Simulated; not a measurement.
**Cs3As with a Cs vacancy, one structure, two calculations**

Cell: a cell of Cs3As (space group P6_3cm) built from an entry of the Crystallography Open Database (COD), with the ions relaxed around the defect (PBE).

Space group P31m (No. 157); a = 10.7830, c = 11.1470 Å, γ = 120.00°.

```
site  Wyckoff  site symmetry       x       y       z
 Cs1       3c            ..m  0.6336  0.0000  0.5118
 Cs2       3c            ..m  0.6203  0.6203  0.0102
 Cs7       3c            ..m  0.7446  0.0000  0.1970
 Cs8       3c            ..m  0.7333  0.7333  0.6676
Cs13       1a            3.m  0.0000  0.0000  0.9237
Cs14       2b            3..  0.6667  0.3333  0.2781
Cs15       2b            3..  0.3333  0.6667  0.7821
As18       3c            ..m  0.0000  0.3398  0.3511
As19       3c            ..m  0.6747  0.0000  0.8498
```

One atom of each set is listed.

First run. Level of theory: DFT, PBE, plane waves and PAW, scalar-relativistic, 420 eV cutoff, Γ-centred 2×2×2 k-points, Fermi–Dirac smearing 0.01 eV, cell charge -1.

```
site  V_zz (10²¹ V/m²)     η
 Cs1             -6.27  0.52
 Cs2             -6.68  0.52
 Cs7             13.23  0.14
 Cs8             11.56  0.86
Cs13             16.83  0.00
Cs14             12.72  0.00
Cs15             12.66  0.00
As18              1.58  0.27
As19             -2.21  0.59
```

Second run. The same atoms and settings, except that the functional is r2SCAN and the cutoff is 500 eV.

Task: Given the first result, estimate the second.

Result: 

```tsv
site	V_zz	η	change of V_zz
Cs1	-6.92	0.55	-0.65
Cs2	-7.34	0.52	-0.66
Cs7	14.13	0.18	+0.90
Cs8	12.42	0.88	+0.86
Cs13	17.77	0.00	+0.94
Cs14	13.61	0.00	+0.89
Cs15	13.59	0.00	+0.93
As18	1.99	0.46	+0.41
As19	-2.56	0.46	-0.35
```

The largest change of V_zz is on Cs13, from 16.83 to 17.77. In per cent, |V_zz| changes by +6 to +10 on Cs, +16 to +26 on As (all sites that start above 0.5). Where |V_zz| stays above 0.1, η moves most on As18, from 0.27 to 0.46.

The defect repeats with the cell of 23 atoms, so it feels its images: sites between two images don't show the values beside a lone defect, and zeros or small values of η there can come from the images' arrangement. As and Cs carry a gradient in the pure host already, so the values there aren't the defect's effect alone. A uniform background compensates the cell's charge. Without spin–orbit coupling (the program notes it for Cs) the gradients can shift by some per cent, and by up to a factor of two, as the program warns.

Of two timed runs behind this (inputs of 23 atoms), the shorter took 2.8 min of wall time and the longer 3.5 min, on one thread of AMD EPYC 7R43 (Zen 3). Launch command: `dft run input.yaml --threads 1 --pin off --max-ram 3072MiB --backend cpu --events-out ev --progress --plain --runs-dir out`. The machines were shared, and the program was a development build.
